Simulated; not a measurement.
The system is TaF3.

```
CELL_PARAMETERS angstrom
3.90120 0.00000 0.00000
0.00000 3.90120 0.00000
0.00000 0.00000 3.90120
ATOMIC_POSITIONS crystal
Ta 0.00000 0.00000 0.00000
F 0.00000 0.00000 0.50000
F 0.00000 0.50000 0.00000
F 0.50000 0.00000 0.00000
```

Program: an electronic-structure code. Alike in all runs: potentials or basis all-electron LAPW, scalar-relativistic; no spin polarisation; cell as given; cutoff (eV) 467; basis error allowed 0.002 eV/atom.

Q: Order these runs on this cell by their pressure, lowest first.
A. level LDA; k mesh 7 × 7 × 7; smearing fermi-dirac 0.05 eV; mesh quality not flagged
B. level PBEsol; k mesh 4 × 4 × 4; smearing fermi-dirac 0.03 eV; mesh quality coarse
C. level r2SCAN; k mesh 7 × 7 × 7; smearing fermi-dirac 0.05 eV; mesh quality not flagged

A: A (15.6 GPa), B (20.5 GPa), C (22.3 GPa).

Caveats: some runs use coarse meshes; the k mesh is thin for a metal, which can move the energy by tens of meV per atom (some runs); so large a pressure means that the cell lies far from this level's equilibrium, or that cutoff or potentials fall short (some runs).

Runs at the PBE level aren't shown here.

Wall-clock times with 4 atoms in the input: PBEsol single point, 7.7 s; LDA band structure, 21 s; r2SCAN band structure, 26 s. They ran on 2 threads of Arm Neoverse V2. This isn't a like-for-like benchmark. The hosts were shared with other jobs. The program was a development build.
